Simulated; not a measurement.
Computed with an electronic-structure code, DFT PBE, scalar-relativistic, plane waves, PAW. Settings: cutoff 420 eV, Γ-centred meshes spaced at most about 0.3 Å⁻¹, and about 0.25 Å⁻¹ or finer for metals (2π included), Gaussian smearing. Collinear spin in cells that started with moments and kept them past the coarse steps, no spin elsewhere.

All energies are static (0 K, no zero-point motion).

Two relaxed structures of MnFeGe:

A. (site moments Mn 2.4 (×2); Fe 0.3 (×2) μB)

```cif
data_structure
_symmetry_space_group_name_H-M 'P6_3/mmc'
_symmetry_Int_Tables_number 194
_cell_length_a 4.0965
_cell_length_b 4.0965
_cell_length_c 5.0406
_cell_angle_alpha 90.000
_cell_angle_beta 90.000
_cell_angle_gamma 120.000
_cell_volume 73.26
loop_
_atom_site_label
_atom_site_type_symbol
_atom_site_symmetry_multiplicity
_atom_site_Wyckoff_symbol
_atom_site_fract_x
_atom_site_fract_y
_atom_site_fract_z
_atom_site_occupancy
Mn1 Mn 2 a 0.00000 0.00000 0.00000 1
Fe1 Fe 2 d 0.33333 0.66667 0.75000 1
Ge1 Ge 2 c 0.33333 0.66667 0.25000 1
```

B. (site moments Mn 2.6 (×2); Fe 2.0 (×2); Ge -0.1 (×2) μB)

```cif
data_structure
_symmetry_space_group_name_H-M 'P4/nmm:1'
_symmetry_Int_Tables_number 129
_cell_length_a 3.9848
_cell_length_b 3.9848
_cell_length_c 5.5550
_cell_angle_alpha 90.000
_cell_angle_beta 90.000
_cell_angle_gamma 90.000
_cell_volume 88.20
loop_
_atom_site_label
_atom_site_type_symbol
_atom_site_symmetry_multiplicity
_atom_site_Wyckoff_symbol
_atom_site_fract_x
_atom_site_fract_y
_atom_site_fract_z
_atom_site_occupancy
Mn1 Mn 2 a 0.00000 0.00000 0.00000 1
Fe1 Fe 2 b 0.00000 0.00000 0.50000 1
Ge1 Ge 2 c 0.50000 0.00000 0.74320 1
```

Question: Which would you expect to be lower, and how large is the difference?

Answer: A is lower, by 245 meV/atom. A has space group P6_3/mmc (No. 194), 12.2 Å³/atom and no gap on its mesh; B has space group P4/nmm (No. 129), 14.7 Å³/atom and no gap. Counting Ge atoms around Fe and Mn (those within 1.25 times the shortest such distance or 1.15 times the sum of covalent radii), A has Mn 6, Fe 5 and B has Mn 4, Fe 4. The denser one is the lower, and pressure would at first widen the difference. In A, Mn has 2 Mn at 2.52 Å, 6 Fe at 2.68 Å and 6 Ge at 2.68 Å; around Fe lie 3 Ge at 2.37 Å, 2 Ge at 2.52 Å and 6 Mn at 2.68 Å; Ge is surrounded by 3 Fe at 2.37 Å, 2 Fe at 2.52 Å and 6 Mn at 2.68 Å. In B, around Mn lie 4 Ge at 2.45 Å, 2 Fe at 2.78 Å and 4 Mn at 2.82 Å; Fe is surrounded by 4 Ge at 2.41 Å, 2 Mn at 2.78 Å and 4 Fe at 2.82 Å; Ge has 4 Fe at 2.41 Å and 4 Mn at 2.45 Å. Origin: A is a Materials Project cell, relaxed; B was invented.

The magnetic state reached may not be the lowest. Cells relaxed within their symmetry can be saddle points. Some types were kept out of the candidates beforehand, so the set may lack a known form.

Run times: of two of the runs behind this (PBE cell relaxation; inputs of 6 atoms), the shorter took 2.5 min of wall time and the longer 4.4 min, on one thread of Intel Xeon 6975P-C (Granite Rapids). Launch command: `dft run input.yaml --threads 1 --pin off --max-ram 2560MiB --backend cpu --events-out ev --progress --plain --runs-dir out`. The hosts were shared, and the program was a development build.
